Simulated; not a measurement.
Input and command of a plane-wave DFT calculation:

```yaml
crystal:
  lattice:
    - [3.1452826441, 0.0, 0.0]
    - [-1.572641322, 2.7238946719, 0.0]
    - [0.0, 0.0, 5.09689373]
  atoms:
    - { symbol: Al, position: [-0.1447697561, -0.1059788169, 0.9426263061] }
    - { symbol: Ga, position: [0.6666666667, 0.3333333333, 0.49717421] }
    - { symbol: "N", position: [0.6666666667, 0.3333333333, 0.11180364] }
    - { symbol: "N", position: [0.0, 0.0, 0.62815839] }
basis:
  ecutwfc: 420
kpoints:
  mp_grid: { grid: [12, 12, 6] }
hamiltonian:
  xc: lda
scf:
  occupations: { method: gaussian, width: 0.05 }
output:
  forces: true
  stress: true
  eigenvalues: true
```

```bash
dft run input.yaml --threads 1 --pin off --max-ram 2560MiB --backend cpu --events-out ev --progress --plain --runs-dir out
```

Processor: AMD EPYC (Zen 3), 1 thread, on a host shared with other jobs.

**Question.** Estimate time, memory and problem size.

**Answer.** About 67 s on 1 thread of AMD EPYC (Zen 3) (shared host), peak memory 0.61 GiB. It solves 17 bands at 436 k points (the mesh reduced by the symmetry that the task leaves, which can be less than the crystal's) with about 845 plane waves, in 6 SCF iterations.
